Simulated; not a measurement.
The system is MnAs.

```
As Mn
1.0
     3.71000    0.00000    0.00000
    -1.85500    3.21295    0.00000
     0.00000    0.00000    5.69100
As Mn
2 2
Direct
  0.66667 0.33333 0.75000
  0.33333 0.66667 0.25000
  0.00000 0.00000 0.50000
  0.00000 0.00000 0.00000
```

- Program: an electronic-structure code
- Task: relaxation of cell and atoms
- Functional: PBEsol
- Potentials or basis: built-in PAW
- Cutoff: 420 eV (not typed: the program's choice for these potentials)
- k mesh: 8 × 8 × 5
- Occupations: fermi-dirac, width 0.05 eV
- Spin: collinear spin, ferromagnetic start
- Starting moments: [0.0, 0.0, 4.0, 4.0] μB
- Hubbard terms: Mn d U = 8 eV

At the start: volume 16.96 Å³/atom.

Task: How do energy, volume and symmetry change on relaxing?

Result: It ends after 9 steps and the volume is 20.40 Å³/atom (+20.3 %); space group P6_3/mmc (No. 194, to 0.05 Å); moment 8.18 μB per cell.

The path:
| step | energy change (eV) | largest force (eV/Å) | volume (Å³) |
| --- | --- | --- | --- |
| 1 | 0.0000 | 0.0000 | 67.84 |
| 2 | -0.5807 | 0.0000 | 76.58 |
| 3 | -0.6464 | 0.0000 | 80.22 |
| 4 | -0.6506 | 0.0000 | 81.46 |
| 5 | -0.6506 | 0.0000 | 81.42 |
| 6 | -0.6582 | 0.0000 | 81.42 |
| 7 | -0.6584 | 0.0000 | 81.59 |
| 8 | -0.6584 | 0.0000 | 81.59 |
| 9 | -0.6584 | 0.0000 | 81.59 |

Final structure:
```
CELL_PARAMETERS angstrom
3.89832 0.00000 0.00000
-1.94916 3.37604 0.00000
0.00000 0.00000 6.19979
ATOMIC_POSITIONS crystal
As 0.66667 0.33333 0.75000
As 0.33333 0.66667 0.25000
Mn 0.00000 0.00000 0.50000
Mn 0.00000 0.00000 0.00000
```

Caveat: the magnetic or orbital state may not be the lowest; the volume moved by over 15 %; the plane-wave basis is chosen anew once the cell has moved, so the energies of steps on either side of that aren't comparable; only a ferromagnetic start was run, and an antiferromagnetic order may lie lower in energy; the PAW data sets come from PBE, with cores solved anew for the run's functional, which leaves a small shift of forces and pressure; the U is typed as a test and isn't derived for this compound.

Cost: the PBEsol+U cell relaxation behind this (4 atoms in its input) took 59 s of wall time on 2 threads of Arm Neoverse V2, with a peak memory of 0.52 GiB. The command was `dft run input.yaml --threads 2 --pin off --max-ram 5632MiB --backend cpu --events-out ev --progress --plain --runs-dir out`. The host was shared, so the time is rough. The program was a development build.
